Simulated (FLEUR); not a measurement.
**EuSe under changes of volume**

One of the cells (29.661 Å³/atom); the others are scaled copies at fixed shape and fractional positions:

```xyz
2
Lattice="0.0000 3.0955 3.0955 3.0955 0.0000 3.0955 3.0955 3.0955 0.0000" Properties=species:S:1:pos:R:3 pbc="T T T"
Eu    0.0000    0.0000    0.0000
Se    3.0955    3.0955    3.0955
```

| Quantity | Value |
| --- | --- |
| Program | FLEUR MaX-R8.1 (later development tree) |
| Functional | PBE |
| Potentials or basis | all-electron |
| Basis | FLAPW |
| Kmax | 4.1 1/bohr |
| k mesh | 8 × 8 × 8 |
| Occupations | fermi-dirac, width 0.05 eV |
| Spin | collinear spin, ferromagnetic start |
| Starting moments | [7.0, 0.0] μB |

```csv
volume (Å³/atom),energy over the lowest point (meV/atom),moment (μB per cell)
27.882,?,?
28.475,0.00,6.98
29.068,1.13,6.99
29.661,5.30,6.99
30.255,12.09,6.99
30.848,21.33,7.00
31.441,32.73,7.00
```

Task: What does the run at 27.882 Å³/atom give?

Result: Energy over the lowest point 2.21 meV/atom; moment 6.98 μB per cell.

Worked out: A Birch-Murnaghan fit of order 3 (a polynomial in V^(-2/3)) to the other rows has its minimum at 28.56 Å³/atom with B0 = V·E''(V) = 42 GPa and B' = 4.1. It gives 2.16 meV/atom at 27.882 Å³/atom, against the run's 2.21. A straight line through the other rows of the moment, of slope 0.00626 μB per Å³/atom, extrapolates to 6.98 μB, against the run's 6.98.

Energies are extrapolated to zero smearing.

Caveats: a cell with one magnetic atom can't hold antiferromagnetic order, which such compounds often take; without U or exact exchange the f levels are misplaced, which can close gaps and shift moments and volumes.

Timing: 7 timed runs behind this (PBE equation of state; inputs of 2 atoms) took 2.1 to 2.5 min of wall time each (median 2.4 min), on one thread of Arm Neoverse V1. Launch command: `inpgen -f crystal.txt -profile fastHighL; fleur_MPI`. The hosts were shared with other jobs.
